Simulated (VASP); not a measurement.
# Core levels, initial state: one k point for a small cell

A small cell has a large Brillouin zone, which one k point can't stand for.

Each of these inputs has this fault, where another one for the same material works. The last column compares the two results.

| Material | Functional | What happens |
|---|---|---|
| MoSi₂, I4/mmm (no. 139) | LDA | core level below the reference off by up to 2.353 eV |
| Cr, Im-3m (no. 229) | LDA | core level below the reference off by up to 2.384 eV |
| Si, Fd-3m (no. 227) | PBE | core level below the reference off by up to 0.477 eV |
| Nb, slab | PBEsol | core level below the reference off by up to 0.511 eV |
| InP, F-43m (no. 216) | PBE | core level below the reference off by up to 2.660 eV |
| CdSe, P6_3mc (no. 186) | PBEsol | core level below the reference off by up to 1.309 eV |
| PtSe₂, P-3m1 (no. 164) | LDA | core level below the reference off by up to 2.161 eV |
| Sn, Fd-3m (no. 227) | PBE | core level below the reference off by up to 1.194 eV |

The input for MoSi₂ that works:

INCAR:
```
ALGO = Normal
EDIFF = 1E-7
ENCUT = 400
GGA = CA
ICORELEVEL = 1
ISMEAR = 0
KPAR = 2
LASPH = T
LCHARG = F
LREAL = F
LWAVE = F
NELM = 120
PREC = Accurate
SIGMA = 0.02
```

KPOINTS:
```
Automatic mesh
0
Gamma
  9 9 9
  0 0 0
```

POSCAR:
```
Si2Mo
1.0
   -1.6000000000      1.6000000000      3.9305000000
    1.6000000000     -1.6000000000      3.9305000000
    1.6000000000      1.6000000000     -3.9305000000
Mo Si
1 2
Direct
    0.0000000000      0.0000000000      0.0000000000
    0.6670000000      0.6670000000      0.0000000000
    0.3330000000      0.3330000000      0.0000000000
```

Commands:
```
cat potpaw_LDA.64/Mo_sv/POTCAR potpaw_LDA.64/Si/POTCAR > POTCAR
mpirun -np 2 vasp_std > vasp.out
```

k mesh: 9 × 9 × 9 becomes 1 × 1 × 1.

The working inputs serve as the yardstick here. Their own meshes and cutoffs needn't be converged.

Timing: 24 timed runs behind this took 1 s to 1.7 h of wall time each (median 11 s), on 2 to 4 MPI ranks of various AMD EPYC and Intel Xeon processors. For example: PBE relaxation (3 runs, 2 atoms), 51 s to 7.8 min each on 2 MPI ranks; LDA relaxation (3 runs), 2.2 to 31 min each on 2 MPI ranks; PBEsol relaxation (2 runs, 4 to 5 atoms), 4.1 min to 1.7 h each on 4 MPI ranks. The times give a sense of scale, and aren't a controlled comparison. The hosts were shared with other jobs.
